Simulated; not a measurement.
# Strain response of In2Se3

The calculation used DFT PBEsol, scalar-relativistic, plane waves, PAW. (420 eV cutoff, 10×10×4 k-mesh, Gaussian smearing of 0.10 eV, no spin polarisation)

Starting point, cell and atoms relaxed:

```xyz
5
Lattice="3.9465 0.0000 0.0000 1.9731 3.4180 0.0000 0.0061 0.0102 9.5561" Properties=species:S:1:pos:R:3 pbc="T T T"
In    1.9794    1.1496    7.7088
In    3.9464    2.2786    1.8473
Se    0.0000    0.0000    0.0000
Se    1.9731    1.1392    3.1869
Se    3.9527    2.2890    6.3693
```

Deformation: uniaxial strain along a, with the lengths of b and c and the atoms relaxed and the angles held, all within the symmetry that the strain leaves. Energies are extrapolated to zero smearing. Stress is positive in compression, on the Cartesian axes of the cell above.

Strains computed: -2.0, +2.0 %.

(1) At which strain does the energy stand 2.7 meV/atom over the relaxed crystal with σxx = 1.65, σyy = 0.01, σzz = 0.00, σyz = 0.03, σxz = 0.00, σxy = -0.01 GPa?

## Answers

(1) -2.0 %.

Wall time of the runs with 5 atoms in the input, where recorded: PBEsol single point, 73 s; PBEsol cell relaxation (2 runs), 7.2 to 8 min each. They ran on one thread of Intel Xeon at 2.7 GHz. Each time covers all that its run computed. The hosts were shared, and the program was a development build.
